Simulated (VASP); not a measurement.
The system is CaMn2As2.

```
Ca Mn As
1.0
     4.00034    0.00000    0.00000
    -2.00017    3.46439    0.00000
     0.00000    0.00000    6.99554
Ca Mn As
1 2 2
Direct
  0.00000 0.00000 0.00000
  0.33333 0.66667 0.61587
  0.66667 0.33333 0.38413
  0.66667 0.33333 0.72910
  0.33333 0.66667 0.27090
```

The cell is a database's computed one.

Base run:

| Property | Result |
| --- | --- |
| Program | VASP 6.6.1 |
| Functional | r2SCAN |
| Potentials or basis | VASP PAW PBE potentials, release 64 (Ca_sv, Mn_pv, As) |
| Cutoff | 520 eV |
| k mesh | 10 × 10 × 5 |
| Occupations | fermi-dirac, width 0.05 eV |
| Spin | collinear spin, ferromagnetic start |
| Starting moments | [0.0, 3.5, 3.5, 0.0, 0.0] μB |

Its results: band gap on the k mesh none (metal or under the smearing width); pressure 10.2 GPa; net moment 8.35 μB per cell; site moments Ca +0.06; Mn +3.87; As -0.05 μB; largest force 1.493 eV/Å.

Problem. The run is repeated on the same cell with these changes: functional from r2SCAN to PBEsol; k mesh from 10 × 10 × 5 to 13 × 13 × 7. What comes out?

Solution. Band gap on the k mesh none (metal or under the smearing width); pressure -4.4 GPa; net moment 5.13 μB per cell; site moments Ca -0.00; Mn +2.57; As -0.10 μB; largest force 0.277 eV/Å.

Several settings changed at once, so the effect can't be laid on one alone.

Caveats: the PAW data sets were made with another functional, which shifts forces and pressure a little; only a ferromagnetic start was run, and an antiferromagnetic order may lie lower in energy.

Timing: of two timed runs behind this (inputs of 5 atoms), the shorter took 13 min of wall time and the longer 28 min, on one MPI rank of Intel Xeon 6975P-C (Granite Rapids). Launch command: `mpirun -np 1 vasp_std > vasp.out`. The hosts were shared, so the times are rough.
